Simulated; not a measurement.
**CaF₂: energy along a strain**

CaF₂, P4/mmm, a = 3.750 Å, c = 3.023 Å (as given, not relaxed at this level: -3.3 GPa). This isn't the usual stable structure of the compound. The program: r2SCAN, PAW, 500 eV, Γ-centred 6×6×8 mesh on 3 atoms, Gaussian smearing 0.05 eV; no spin polarisation. Cell vectors (Å): 3.750 0.000 0.000; 0.000 3.750 0.000; 0.000 0.000 3.023. The cell is strained by x per cent times the pattern (1 0 0 0 0 0) in the order xx yy zz yz xz xy (engineering shears), with fractional coordinates held. y is the free energy over the start, V0 = 14.167 Å³/atom. Points with a strain past 8.5 % were computed too (3) and aren't used here.

| x (%) | y (meV/atom) |
| --- | --- |
| -7.50 | ? |
| -5.00 | 4.76 |
| -2.50 | -2.57 |
| 0.00 | 0.00 |
| 2.50 | 11.19 |
| 5.00 | 29.86 |
| 7.50 | 55.00 |

Question: Fit y = c1 x + c2 x² + c3 x³ to the other rows, get the stiffness along the pattern, and predict the missing energy.

Answer: Least squares on the rows shown. y = 2.8166 x + 0.69270 x² − 0.012088 x³. The clamped-ion stiffness p·C·p = 2 × 6.927 eV × 160.2 / 14.167 Å³ = 157 GPa, which is C11 in these axes (second derivative at the start, which stands under stress). At x = -7.50 the fit asked for gives 22.94 meV/atom. The run gave 23.43 meV/atom, so the fit is 0.49 meV/atom too low, 0.85 % of the span of the series, against an rms of 0.03 meV/atom on the fitted rows. The row lies outside the fitted range. With a term in x⁴ added, a fit to the same known rows predicts 23.40 meV/atom, so most of the miss is curvature that the known rows already hold.

Run times: 10 of the runs behind this (r2SCAN single point; inputs of 3 atoms) needed 4.4 to 7.6 s of wall time each (median 6.1 s), on one thread of Arm Neoverse V2 or virtual AMD Turin (Zen 5). Launch command: `dft run input.yaml --threads 1 --pin off --max-ram 2560MiB --backend cpu --events-out ev --progress --plain --runs-dir out`. The hosts were shared, so the times are rough. The program was a development build.
